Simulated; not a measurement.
**Te2Mo: equation of state with exchange-only PBE**

Te2Mo, a slab with vacuum:

```
CELL_PARAMETERS angstrom
6.36161 0.00000 0.00000
0.00000 3.48040 0.00000
-0.08574 0.00000 36.17589
ATOMIC_POSITIONS crystal
Te 0.42925 0.75000 0.54070
Te 0.57075 0.25000 0.45930
Te 0.92085 0.25000 0.55653
Te 0.07915 0.75000 0.44347
Mo 0.18135 0.25000 0.49747
Mo 0.81865 0.75000 0.50253
```

```
Program             : unnamed code
Task                : equation of state
Functional          : exchange-only PBE
Potentials or basis : built-in PAW
Cutoff              : 420 eV
Density cutoff      : 1680 eV
k mesh              : 4 × 8 × 1
Occupations         : fermi-dirac, width 0.05 eV
Spin                : no spin polarisation
```

```json
{
  "Equilibrium volume": "154.85 Å³/atom (rough: see the caveat)",
  "Bulk modulus at fixed shape and positions": "11.9 GPa (rough)"
}
```

Energy against volume, from the lowest point:
```tsv
volume (Å³/atom)	energy (meV/atom)
125.485	252.92
128.155	190.83
130.825	137.78
133.495	92.91
136.165	55.45
138.835	24.69
141.505	0.00
```

All runs of the series together: 2.1 min on 2 threads of AMD EPYC 7B13 (Zen 3) (shared host).

Caveat: the potentials were made for another functional, which shifts forces and pressure; the minimum lies near or beyond the end of the volumes run; the cell was scaled at fixed shape and fractional positions, which overstates the stiffness of a crystal with free parameters, most of all of layers and chains. Spin-orbit coupling is left out, which matters for the levels of Te.
